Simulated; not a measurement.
HfIr₃

```xyz
4
Lattice="3.9260 0.0000 0.0000 0.0000 3.9260 0.0000 0.0000 0.0000 3.9260" Properties=species:S:1:pos:R:3 pbc="T T T"
Hf    0.0000    0.0000    0.0000
Ir    0.0000    1.9630    1.9630
Ir    1.9630    0.0000    1.9630
Ir    1.9630    1.9630    0.0000
```

Atoms are numbered in the order listed.

The geometry is COD entry 1522740, unchecked; take it as a test cell.

Spin polarisation is left out, and whether a magnetic state lies lower isn't shown here.

No spin–orbit coupling, which matters for the heavy atoms here.

Methods: DFT, LDA, all-electron LAPW, scalar-relativistic; DFT, LDA, PAW with the program's default frozen-core files, scalar-relativistic.

For LAPW: a Γ-centred 11×11×11 k mesh, Fermi–Dirac smearing of 0.05 eV, basis error target 1 meV/atom, no spin polarisation. PAW takes a cutoff of 420 eV at this cell (files made with PBE, cores remade for this functional). The runs share mesh, smearing and spin set-up. Values come from LAPW unless marked.

| Property | Result |
| --- | --- |
| Löwdin charges (with 0.55 e of the cell spilling out of the atomic basis, so their sizes and signs hang on that basis) | Hf1 -0.16, Ir2 0.24 e |
| Bader charges (from the PAW run) | Hf1 +1.70, Ir2 -0.57 e |
| Density of states at the Fermi level (0.2 eV bin) | 2.69 states/eV per cell |
| Volume per atom | 15.13 Å³ |

**Question.** Band gap: what does the calculation give?

**Answer.** none: with an odd electron count and no spin polarisation the bands can't all be full, a metal in this set-up (in compounds, spin order or a distortion in a larger cell can open a gap).

**Question.** Predict this quantity. Pressure at this cell.

**Answer.** -6.26 GPa.

Of two timed runs behind this (inputs of 4 atoms), the shorter took 29 s of wall time and the longer 2 min, on one thread of Intel Xeon 6975P-C (Granite Rapids). Launch command: `dft run input.yaml --threads 1 --pin off --max-ram 4096MiB --backend cpu --events-out ev --progress --plain --runs-dir out`. The hosts were shared, so the times are rough. The program was a development build.
